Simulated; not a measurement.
**CaSn$_{3}$ (Pm-3m) under several functionals**

Plane-wave DFT with scalar-relativistic PAW potentials. The same structure was relaxed (cell and atoms, symmetry kept) in separate runs at each level. No spin polarisation.

Question: How do the levels LDA, PBE, PBE+D3(BJ), PBEsol compare?

Answer:
| level | cutoff (eV) | k mesh | V (Å³/atom) | a (Å) |
| --- | --- | --- | --- | --- |
| LDA | 420 | 10×10×10 | 24.840 | 4.632 |
| PBEsol | 420 | 10×10×10 | 25.739 | 4.687 |
| PBE+D3(BJ) | 420 | 10×10×10 | 25.882 | 4.696 |
| PBE | 420 | 10×10×10 | 27.196 | 4.774 |

The usual order of volumes, LDA < PBEsol < PBE, holds here (24.840, 25.739, 27.196 Å³/atom). As a rule LDA overbinds; PBEsol, built on the gradient expansion of slowly varying densities, lies between LDA and PBE; PBE's stronger gradient term for exchange weakens bonds. Adding D3 to PBE changes the volume by -4.8 %; the term is attractive, so it pulls cells in. In metals the pairwise form ignores screening by the conduction electrons and often pulls in too far.

Time and hardware: 4 timed runs behind this (inputs of 4 atoms) took 37 to 45 s of wall time each, on one thread of Intel Xeon Platinum 8375C (Ice Lake), where recorded. Some hosts were shared, so the times are rough. The program was a development build.
